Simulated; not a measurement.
# GaP: further runs on the relaxed cell

Aim: for GaP, compute bands, density of states and charges, locate the band edges and the effective masses and measure the bulk modulus from energies at several volumes.

Computed with an electronic-structure code (DFT r2SCAN, scalar-relativistic, plane waves, PAW, unless a step's input says otherwise).

1 further run of the same task is left out (set aside as unsound or not needed).

**What was measured.**

“Stacking defects in GaP nanowires: Electronic structure and optical properties”, 2018, arxiv:1810.01194 quotes, for a bulk crystal of GaP at 10 K: band gap 2.34 eV (indirect).

From “Phosphorous dimerization in GaP at high pressure”, 2017, arxiv:1709.06667, for a bulk crystal of GaP: bulk modulus 87.5 ± 0.6 GPa.

The results are compared with them further down.

## 1. The structure to begin with

It takes space group F-43m (No. 216, cubic). Conventional cell: a = 5.451 Å, b = 5.451 Å, c = 5.451 Å, α = 90.00°, β = 90.00°, γ = 90.00°. Ga (site symmetry -43m) is surrounded by 4 P at 2.36 Å. P (site symmetry -43m) has 4 Ga at 2.36 Å as nearest neighbours.

Coordinates:

```cif
data_structure
_symmetry_space_group_name_H-M 'P 1'
_symmetry_Int_Tables_number 1
_cell_length_a 3.8541
_cell_length_b 3.8541
_cell_length_c 3.8541
_cell_angle_alpha 60.000
_cell_angle_beta 60.000
_cell_angle_gamma 60.000
_cell_volume 40.48
loop_
_atom_site_label
_atom_site_type_symbol
_atom_site_fract_x
_atom_site_fract_y
_atom_site_fract_z
_atom_site_occupancy
Ga1 Ga 0.00000 0.00000 0.00000 1
P1 P 0.25000 0.25000 0.25000 1
```

This cell was relaxed beforehand with the same method: volume 20.24 Å³/atom, gap on the mesh 1.89 eV.

## 2. Bands, states and charges

Contents of input.yaml:

```yaml
crystal:
  lattice:
    - [0.0, 2.72525, 2.72525]
    - [2.72525, 0.0, 2.72525]
    - [2.72525, 2.72525, 0.0]
  atoms:
    - { symbol: Ga, position: [0.0, 0.0, 0.0] }
    - { symbol: P, position: [0.25, 0.25, 0.25] }
basis:
  ecutwfc: 500
kpoints:
  mp_grid: { grid: [8, 8, 8] }
  band_path:
    path:
      - [[0.0, 0.0, 0.0], [-0.5, -0.5, 0.0], [-0.375, -0.375, 0.25]]
      - [[-0.375, 0.0, 0.375], [0.0, 0.0, 0.0], [0.0, 0.0, 0.5], [-0.5, -0.25, 0.25], [-0.5, -0.5, 0.0]]
    npoints: 14
hamiltonian:
  xc: r2scan
scf:
  occupations: { method: gaussian, width: 0.02 }
  n_extra_bands: 6
output:
  forces: true
  stress: true
  eigenvalues: true
  populations: true
  dos: { projected: true, de: 0.02, nscf_kmesh: { grid: [12, 12, 12] } }
  bader: true
  write_density: true
  write_potential: true
  elf: true
  volumetric_format: npy
```

Command:

```bash
$ dft run input.yaml --threads 1 --pin off --max-ram 2560MiB --backend cpu --events-out ev --progress --plain --runs-dir out
```

The log of the run:

```text
Warning: RAYON_NUM_THREADS=1 ignored (pool sized by the plan → 1); use --threads N
scf.n_extra_bands = 6 over 9 filled bands (N_el = 18.0): the run solves 15 bands
Engine: dft, aarch64-unknown-linux-gnu
Pseudopotentials: kind: paw
Pseudopotential: Ga, paw, valence charge 13, recommended cutoff 500 eV (meta_gga), Ga.paw
Pseudopotential: P, paw, valence charge 5, recommended cutoff 500 eV (meta_gga), P.paw
Functional definition: r2SCAN
  parameter k0 = 0.174
  parameter k1 = 0.065
  parameter a1 = 4.9479
  exchange = r2scan_x(k0 = k0, k1 = k1, a1 = a1)
  correlation = r2scan_c
Crystal: 2 atoms, lattice volume = 40.481 Å³
Basis set: ecut = 500 eV, 965 PW (Γ), exchange–correlation on 120×120×120 points (64 copies of the dense FFT grid, shifted against one another)
Bands: 15, of which v1, the nominal top of the filled ones, is band 9 counted from 1 (8 counted from 0)
Symmetry: 24 space group operations
Space group: F-43m (ITA 216), of the structure as read, at distance tolerance 3.4e-5 Å
k-points: 29 of 512 (time reversal used)
Non-local potential: Ga, projectors of the file, l = 0: 2, l = 1: 2, l = 2: 3, l = 3: 1
Non-local potential: P, projectors of the file, l = 0: 2, l = 1: 2, l = 2: 2
PAW form: soft (Blöchl's): semilocal exchange-correlation on the pseudo side does not see the compensation charge
PAW frozen core: Ga, regenerated for the run's functional (the file was generated under x = pbe(κ = 0.804, μ = 0.2195149727645171), c = pbe(β = 0.06672455060314922))
PAW frozen core: P, regenerated for the run's functional (the file was generated under x = pbe(κ = 0.804, μ = 0.2195149727645171), c = pbe(β = 0.06672455060314922))
PAW one-centre angular grid: Ga, 590 points (default); XC on 160 Gauss nodes
PAW one-centre angular grid: P, 302 points (default); XC on 160 Gauss nodes
Initial density: superposition of atomic densities (neutral atoms: chi_scale 0, normalization atom), corrected by the library's trained network
Initial wavefunctions: pseudopotential atomic-orbital guess
Functional: x = r2scan, c = r2scan; τ floored in thin density (d = 2e-4 eV/Å³)
SCF iter   1: F=—  HF=-4550.473582 eV  |F-HF|=—  |Δ(HF+E_count)|=         —  Δρ=9.01e-3  dr2=1.92e-2  dr2_τ=7.36e-3  ethr=1.77e-3  ⟨swp⟩=6.3  Hψ=2825  notcnv=0
preconditioner: auto → none  [insulator: Δε(μ)=1.828 eV  Ē_g=18.186 eV  σ=0.020 eV  W_gap=1.00  n_scr=14 (ndim 8)  ℏωp=24.8 eV  f_vac=0.013  D(μ)=0.00/eV (n_scr^D=0)  ε∞_Penn≈2.9]
SCF iter   2: F=—  HF=-4550.484492 eV  |F-HF|=—  |Δ(HF+E_count)|=   1.09e-2  Δρ=2.43e-3  dr2=3.40e-3  dr2_τ=1.01e-4  ethr=1.07e-4  ⟨swp⟩=2.9  Hψ=1133  notcnv=0  defer=48
SCF iter   3: F=—  HF=-4550.482646 eV  |F-HF|=—  |Δ(HF+E_count)|=   1.85e-3  Δρ=1.68e-3  dr2=5.15e-4  dr2_τ=7.66e-6  ethr=1.89e-5  ⟨swp⟩=2.2  Hψ=779  notcnv=0  defer=48
SCF iter   4: F=—  HF=-4550.482878 eV  |F-HF|=—  |Δ(HF+E_count)|=   2.33e-4  Δρ=3.03e-4  dr2=5.45e-5  dr2_τ=5.44e-7  ethr=2.86e-6  ⟨swp⟩=2.7  Hψ=701  notcnv=0  defer=48
SCF iter   5: F=—  HF=-4550.482856 eV  |F-HF|=—  |Δ(HF+E_count)|=   2.22e-5  Δρ=1.08e-4  dr2=3.72e-6  dr2_τ=2.83e-8  ethr=3.03e-7  ⟨swp⟩=3.0  Hψ=643  notcnv=0  defer=48
SCF iter   6: F=-4550.482855 eV  HF=-4550.482855 eV  |F-HF|=1.16e-7  |Δ(HF+E_count)|=   1.24e-6  Δρ=1.41e-5  dr2=8.74e-8  dr2_τ=5.34e-9  ethr=5.56e-10  ⟨swp⟩=14.3  Hψ=3749  notcnv=0
SCF 1 converged in 6 iterations: F = -4550.482855 eV  dr2 = 8.74e-8
NSCF: frozen V_eff on 86 k-points
NSCF: frozen V_eff on 72 k-points
SCF converged after 6 iterations
Free energy (F): -4550.482855 eV
Harris-Foulkes:  -4550.482855 eV  (|F-HF|=1.16e-7)
Internal energy: -4550.482855 eV  (E = F + TS)
E sigma→0 (E₀):  -4550.482855 eV
Fermi energy:    7.847021 eV
--- Per-component energies (eV) ---
  E_band       = -67.620061
  E_kinetic    = 185.481649
  E_local      = -2202.691266  (includes V_loc(G=0)·N_el)
  E_nonlocal   = 460.450746
  E_hartree    = 1020.481188
  E_xc         = -120.990452
  E_vxc        = -124.834992  (∫ρ·V_xc dr)
  E_paw        = -2579.825821  (= ΣΔE_a)
  E_vpaw       = -433.010919  (= ΣTr[D̂ρ^β])
  E_aug_tail   = -0.000042  (compensation charges beyond the density's cutoff)
  E_vtau       = 6.015591  (kinetic-family band-sum trace: ∫τ·v_τ [+ j·A + Jᵃ·Aᵃ] dr)
  E_ewald      = -1312.644944
  E_core_change = -0.743912  (= ΣΔE_core)
  E_smearing   = -0.000000  (= −TS)
  E_closure    = 0.000000  (closes the sum)
  Σ components = -4550.482855   (vs F -4550.482855, Δ=0.00e0)
--- Forces (eV/Å), atoms counted from 1 ---
  atom   1  Ga     0.00000000    -0.00000000    -0.00000000
  atom   2  P     -0.00000000     0.00000000     0.00000000
  max |Σ_I F_I| component: 1.11e-16 eV/Å
--- Stress (GPa, compression-positive) ---
        0.043136       0.000000      -0.000000
       -0.000000       0.043136       0.000000
       -0.000000       0.000000       0.043136
  P = ⅓ Tr σ = 0.0431 GPa (0.431 kbar)
--- Band table (eV; the first three rows and the last of 29) ---
  k-point 0: bands = ["-8.0884", "-8.0884", "-8.0884", "-7.9760", "-7.9760", "-6.1259", "6.9000", "6.9000", "6.9000", "9.2652", "11.0728", "11.0728", "11.0728", "16.3662", "17.0921"]
  k-point 1: bands = ["-8.1049", "-8.0834", "-8.0834", "-7.9760", "-7.9760", "-5.9123", "5.2757", "6.6609", "6.6609", "9.7933", "11.4391", "11.4391", "11.7588", "16.4842", "16.4842"]
  k-point 2: bands = ["-8.1399", "-8.0725", "-8.0725", "-7.9747", "-7.9747", "-5.3098", "2.9328", "6.2080", "6.2080", "9.4449", "11.9689", "11.9689", "13.7896", "16.3178", "16.3178"]
  k-point 28: bands = ["-8.2012", "-8.0454", "-8.0235", "-7.9924", "-7.9666", "-2.9342", "0.1609", "3.1874", "3.3571", "11.9328", "12.1951", "13.4412", "13.4837", "19.2987", "19.3527"]
--- Löwdin populations: 2 sites ---
  site symbol       q [e]
     0     Ga     12.9273
     1      P      5.0187
  spilling = 0.003002 (of n_electrons = 18.000000)
--- Bader charges: 2 sites ---
  site symbol  charge [e]  shift [e]
     0     Ga      0.9125     0.0020
     1      P     -0.9125     0.0020
  estimated error of the sums over rays = 4.9e-4 e
```

Wall time 31 s (1 thread of Arm Neoverse V1, shared host); peak memory 0.42 GiB.

Site by site:

```csv
atom,Löwdin electrons,Bader charge (e),Bader volume (Å³)
Ga1,12.93,+0.91,14.7
P2,5.02,-0.91,25.7
```

bands.tsv at the labelled points (eV, zero at the valence-band top; the bands nearest the gap):

```
point  band 7  band 8  band 9  band 10  band 11  band 12  band 13
    Γ    0.00    0.00    0.00     2.36     4.17     4.17     4.17
    X   -6.96   -2.80   -2.80     1.91     2.09    11.31    11.31
    U   -6.74   -4.08   -2.36     2.47     5.18     8.77     8.82
    K   -6.74   -4.08   -2.36     2.47     5.18     8.77     8.82
    Γ    0.00    0.00    0.00     2.36     4.17     4.17     4.17
    L   -6.85   -1.17   -1.17     2.04     5.04     5.04     8.83
    W   -6.74   -3.71   -3.54     5.03     5.29     6.54     6.58
    X   -6.96   -2.80   -2.80     1.91     2.09    11.31    11.31
```

Highest filled and lowest empty level along the path:

```
distance (1/Å)  highest filled (eV)  lowest empty (eV)
          0.00                 0.00               2.36
          0.33                -0.83               3.23
          0.66                -2.02               2.23
          0.99                -2.71               1.84
          1.21                -2.79               1.95
          1.33                -2.72               2.08
          1.44                -2.57               2.24
          1.56                -2.36               2.47
          1.82                -1.69               3.16
          2.17                -0.69               3.68
          2.52                -0.11               3.15
          2.85                -0.02               2.49
          3.14                -0.43               2.79
          3.42                -0.92               2.31
          3.71                -1.16               2.05
          3.96                -1.33               2.67
          4.19                -2.01               3.82
          4.42                -2.98               4.55
          4.64                -3.54               4.92
          4.80                -3.36               3.67
          4.97                -3.04               2.53
          5.13                -2.81               1.94
```

States per cell in windows of 1 eV, from dos.tsv and pdos.tsv (zero at the valence-band top):

```
from  to  total  Ga 4s  Ga 4p  P 3s  P 3p
  -6  -5   0.45   0.13   0.05  0.05  0.20
  -5  -4   0.25   0.05   0.04  0.03  0.12
  -4  -3   1.09   0.05   0.35  0.03  0.65
  -3  -2   1.45   0.04   0.43  0.03  0.93
  -2  -1   1.28   0.02   0.33  0.01  0.90
  -1   0   0.39   0.00   0.07  0.00  0.30
   0   1   0.00   0.00   0.00  0.00  0.00
   1   2   0.01   0.00   0.00  0.00  0.00
   2   3   0.67   0.14   0.21  0.10  0.13
   3   4   1.43   0.33   0.38  0.16  0.38
   4   5   1.19   0.10   0.53  0.10  0.24
   5   6   1.36   0.09   0.62  0.05  0.32
   6   7   1.26   0.06   0.52  0.06  0.27
```

A further 13 or so states lie below the table's range.

Axes a, b and c in the maps are those of this run's conventional cell (a, b, c = 5.450, 5.450, 5.450 Å).

Density in a lattice plane of the grid's cell (edges 5.45 and 5.45 Å, at 0.000 of the third edge), which holds Ga.

Ten even steps from ' ' (0.02 e/Å³) to '@' (52.56 e/Å³):
```
==::                                          ::
                                                
                                                
                                                
                                                
                                                
                                                
                                                
                      ::==::                    
                    ..++@@++..                  
                      ::==::                    
                                                
                                                
                                                
                                                
                                                
                                                
                                                
==::                                          ::
@@++..                                      ..++
```
Columns run along the first of these edges and rows up along the second, over one cell in 24 and 20 even steps from the bottom left corner. Atoms in the plane (fractional): Ga at (0.00, 0.00), Ga at (0.50, 0.50).

ELF in the same plane.

Ten even steps from '0' (0.01) to '9' (0.58):
```
001344431000000013444310
123456653100000135665432
344579875321012357897543
445799987532223578999754
346799999764446799999764
223578999754445799987532
012357897544334579875321
000135665432123456653100
000013444310001344431000
000012343200700234421000
000013444310001344431000
000135665432123456653100
012357897543344579875321
223578999754445799987532
446799999764346799999764
445799987532223578999754
334579875321012357897544
123456653100000135665432
001344431000000013444310
700234421000000012343200
```
Columns run along the first of these edges and rows up along the second, over one cell in 24 and 20 even steps from the bottom left corner. Atoms in the plane (fractional): Ga at (0.00, 0.00), Ga at (0.50, 0.50).

Both are smooth fields of the valence electrons: close to the nuclei they are not physical.

Maxima of ELF outside the ion cores: 0.92 on the P–Ga line, 0.9 Å from P.

## 3. Changing settings: ecutwfc 700 eV, xc revpbe, preconditioner kerker_dos

Contents of input.yaml:

```yaml
crystal:
  lattice:
    - [0.0, 2.72525, 2.72525]
    - [2.72525, 0.0, 2.72525]
    - [2.72525, 2.72525, 0.0]
  atoms:
    - { symbol: Ga, position: [0.0, 0.0, 0.0] }
    - { symbol: P, position: [0.25, 0.25, 0.25] }
basis:
  ecutwfc: "700 eV"
kpoints:
  mp_grid: { grid: [8, 8, 8] }
hamiltonian:
  xc: revpbe
scf:
  occupations: { method: gaussian, width: 0.02 }
  mixing: { preconditioner: kerker_dos }
output:
  forces: true
  eigenvalues: true
  stress: true
```

Command:

```bash
$ dft run input.yaml --threads 1 --pin off --max-ram 2560MiB --backend cpu --events-out ev --progress --plain --runs-dir out
```

The log of the run:

```text
Warning: RAYON_NUM_THREADS=1 ignored (pool sized by the plan → 1); use --threads N
Engine: dft, aarch64-unknown-linux-gnu
Pseudopotentials: kind: paw
Pseudopotential: Ga, paw, valence charge 13, recommended cutoff 420 eV (normal), Ga.paw
Pseudopotential: P, paw, valence charge 5, recommended cutoff 420 eV (normal), P.paw
Functional definition: revPBE
  parameter kappa = 1.245
  parameter beta = 0.06672455060314922
  exchange = pbe_x(kappa = kappa, mu = beta*pi^2/3)
  correlation = pbe_c(beta = beta)
Crystal: 2 atoms, lattice volume = 40.481 Å³
Basis set: ecut = 700 eV, 1687 PW (Γ), exchange–correlation on 72×72×72 points (8 copies of the dense FFT grid, shifted against one another)
Bands: 13, of which v1, the nominal top of the filled ones, is band 9 counted from 1 (8 counted from 0)
Symmetry: 24 space group operations
Space group: F-43m (ITA 216), of the structure as read, at distance tolerance 3.4e-5 Å
k-points: 29 of 512 (time reversal used)
Non-local potential: Ga, projectors of the file, l = 0: 2, l = 1: 2, l = 2: 3, l = 3: 1
Non-local potential: P, projectors of the file, l = 0: 2, l = 1: 2, l = 2: 2
PAW form: soft (Blöchl's): semilocal exchange-correlation on the pseudo side does not see the compensation charge
PAW frozen core: Ga, regenerated for the run's functional, and the local potential with it (the file was generated under x = pbe(κ = 0.804, μ = 0.2195149727645171), c = pbe(β = 0.06672455060314922))
PAW frozen core: P, regenerated for the run's functional, and the local potential with it (the file was generated under x = pbe(κ = 0.804, μ = 0.2195149727645171), c = pbe(β = 0.06672455060314922))
PAW one-centre angular grid: Ga, 590 points (default); XC on 64 Gauss nodes
PAW one-centre angular grid: P, 110 points (default); XC on 64 Gauss nodes
Initial density: superposition of atomic densities (neutral atoms: chi_scale 0, normalization atom), corrected by the library's trained network
Initial wavefunctions: pseudopotential atomic-orbital guess
Functional: x = revpbe(κ = 1.245, μ = 0.2195149727645171), c = pbe(β = 0.06672455060314922)
SCF iter   1: F=—  HF=-4545.855990 eV  |F-HF|=—  |Δ(HF+E_count)|=         —  Δρ=2.93e-3  dr2=1.71e-3  ethr=1.77e-3  ⟨swp⟩=6.3  Hψ=2598  notcnv=0
SCF iter   2: F=—  HF=-4545.855079 eV  |F-HF|=—  |Δ(HF+E_count)|=   9.11e-4  Δρ=1.07e-3  dr2=5.21e-4  ethr=9.51e-6  ⟨swp⟩=2.3  Hψ=998  notcnv=0
SCF iter   3: F=—  HF=-4545.854777 eV  |F-HF|=—  |Δ(HF+E_count)|=   3.03e-4  Δρ=4.54e-4  dr2=6.10e-5  ethr=2.90e-6  ⟨swp⟩=2.0  Hψ=750  notcnv=0
SCF iter   4: F=—  HF=-4545.854798 eV  |F-HF|=—  |Δ(HF+E_count)|=   2.12e-5  Δρ=1.90e-4  dr2=6.78e-6  ethr=3.39e-7  ⟨swp⟩=2.0  Hψ=656  notcnv=0
SCF iter   5: F=—  HF=-4545.854797 eV  |F-HF|=—  |Δ(HF+E_count)|=   6.72e-7  Δρ=5.62e-5  dr2=6.87e-7  ethr=3.77e-8  ⟨swp⟩=2.1  Hψ=609  notcnv=0
SCF iter   6: F=-4545.854798 eV  HF=-4545.854798 eV  |F-HF|=7.60e-9  |Δ(HF+E_count)|=   4.64e-7  Δρ=1.71e-5  dr2=5.82e-8  ethr=5.56e-10  ⟨swp⟩=7.9  Hψ=2223  notcnv=0
SCF 1 converged in 6 iterations: F = -4545.854798 eV  dr2 = 5.82e-8
SCF converged after 6 iterations
Free energy (F): -4545.854798 eV
Harris-Foulkes:  -4545.854798 eV  (|F-HF|=7.60e-9)
Internal energy: -4545.854798 eV  (E = F + TS)
E sigma→0 (E₀):  -4545.854798 eV
Fermi energy:    8.008874 eV
--- Per-component energies (eV) ---
  E_band       = -56.682442
  E_kinetic    = 186.156242
  E_local      = -2200.298791  (includes V_loc(G=0)·N_el)
  E_nonlocal   = 458.665091
  E_hartree    = 1018.116591
  E_xc         = -130.853650
  E_vxc        = -118.835823  (∫ρ·V_xc dr)
  E_paw        = -2564.882535  (= ΣΔE_a)
  E_vpaw       = -418.591028  (= ΣTr[D̂ρ^β])
  E_aug_tail   = -0.000003  (compensation charges beyond the density's cutoff)
  E_ewald      = -1312.644944
  E_core_change = -0.112800  (= ΣΔE_core)
  E_smearing   = -0.000000  (= −TS)
  E_closure    = -0.000000  (closes the sum)
  Σ components = -4545.854798   (vs F -4545.854798, Δ=0.00e0)
--- Forces (eV/Å), atoms counted from 1 ---
  atom   1  Ga     0.00000000    -0.00000000     0.00000000
  atom   2  P     -0.00000000     0.00000000     0.00000000
  max |Σ_I F_I| component: 1.30e-16 eV/Å
--- Stress (GPa, compression-positive) ---
        4.040787      -0.000000      -0.000000
       -0.000000       4.040787       0.000000
       -0.000000       0.000000       4.040787
  P = ⅓ Tr σ = 4.0408 GPa (40.408 kbar)
--- Band table (eV; the first three rows and the last of 29) ---
  k-point 0: bands = ["-7.3606", "-7.3606", "-7.3606", "-7.2609", "-7.2609", "-5.3173", "7.1550", "7.1550", "7.1550", "9.0796", "11.0672", "11.0672", "11.0672"]
  k-point 1: bands = ["-7.3746", "-7.3559", "-7.3559", "-7.2609", "-7.2609", "-5.1150", "5.5479", "6.9265", "6.9265", "9.6772", "11.4155", "11.4155", "11.6742"]
  k-point 2: bands = ["-7.4052", "-7.3458", "-7.3458", "-7.2596", "-7.2596", "-4.5424", "3.3059", "6.4949", "6.4949", "9.3809", "11.9209", "11.9209", "13.5792"]
  k-point 28: bands = ["-7.4604", "-7.3216", "-7.3007", "-7.2759", "-7.2521", "-2.2701", "0.6387", "3.6000", "3.7574", "11.9126", "12.0513", "13.3088", "13.3632"]
```

It took 3.6 s on 1 thread of Arm Neoverse V1, shared host; peak memory 0.34 GiB.

```csv
run,ending,energy change,pressure (GPa),gap (eV),force (eV/Å),cycles,time
step 2,converged,-,0.0,1.89,0.00,6,31 s
variant,converged,not comparable,4.0,1.71,0.00,6,3.6 s
```

A change of functional puts the total energy on another scale; the pressure goes from 0.0 to 4.0 GPa and the gap on the mesh goes from 1.89 to 1.71 eV. The cutoff changed too.

## 4. Band edges anywhere in the zone

Contents of input.yaml:

```yaml
crystal:
  lattice:
    - [0.0, 2.72525, 2.72525]
    - [2.72525, 0.0, 2.72525]
    - [2.72525, 2.72525, 0.0]
  atoms:
    - { symbol: Ga, position: [0.0, 0.0, 0.0] }
    - { symbol: P, position: [0.25, 0.25, 0.25] }
basis:
  ecutwfc: 500
kpoints:
  mp_grid: { grid: [8, 8, 8] }
  band_path: { path: [VBM, CBM], npoints: 2 }
hamiltonian:
  xc: r2scan
scf:
  occupations: { method: gaussian, width: 0.02 }
output:
  forces: false
  stress: false
  eigenvalues: true
checkpoint:
  read: start.run
  write: ck
  compress: false
  write_wavefunctions: false
  write_every: 100000
```

Command:

```bash
$ dft run input.yaml --threads 1 --pin off --max-ram 2560MiB --backend cpu --events-out ev --progress --plain --runs-dir out
```

The log of the run, cut to the lines that bear on the results:

```text
Warning: RAYON_NUM_THREADS=1 ignored (pool sized by the plan → 1); use --threads N
[...]
Pseudopotentials: kind: paw
Pseudopotential: Ga, paw, valence charge 13, recommended cutoff 500 eV (meta_gga), Ga.paw
Pseudopotential: P, paw, valence charge 5, recommended cutoff 500 eV (meta_gga), P.paw
Functional definition: r2SCAN
[...]
Crystal: 2 atoms, lattice volume = 40.481 Å³
[...]
NSCF: frozen V_eff on 4 k-points
NSCF: frozen V_eff on 5 k-points
NSCF: frozen V_eff on 5 k-points
NSCF: frozen V_eff on 2 k-points
NSCF: frozen V_eff on 4 k-points
NSCF: frozen V_eff on 3 k-points
SCF converged after 3 iterations
Free energy (F): -4550.482855 eV
[...]
E sigma→0 (E₀):  -4550.482855 eV
Fermi energy:    7.846869 eV
[...]
--- Band table (eV; the first three rows and the last of 29) ---
  k-point 0: bands = ["-8.0890", "-8.0890", "-8.0890", "-7.9765", "-7.9765", "-6.1261", "6.8997", "6.8997", "6.8997", "9.2651", "11.0727", "11.0727", "11.0727"]
[...]
```

Run time: 8.2 s. Hardware: 1 thread of Arm Neoverse V1, shared host; peak memory 0.36 GiB.

start.run is the saved state of the run that this one goes on from.

(Part 1 of 2 ends here.)
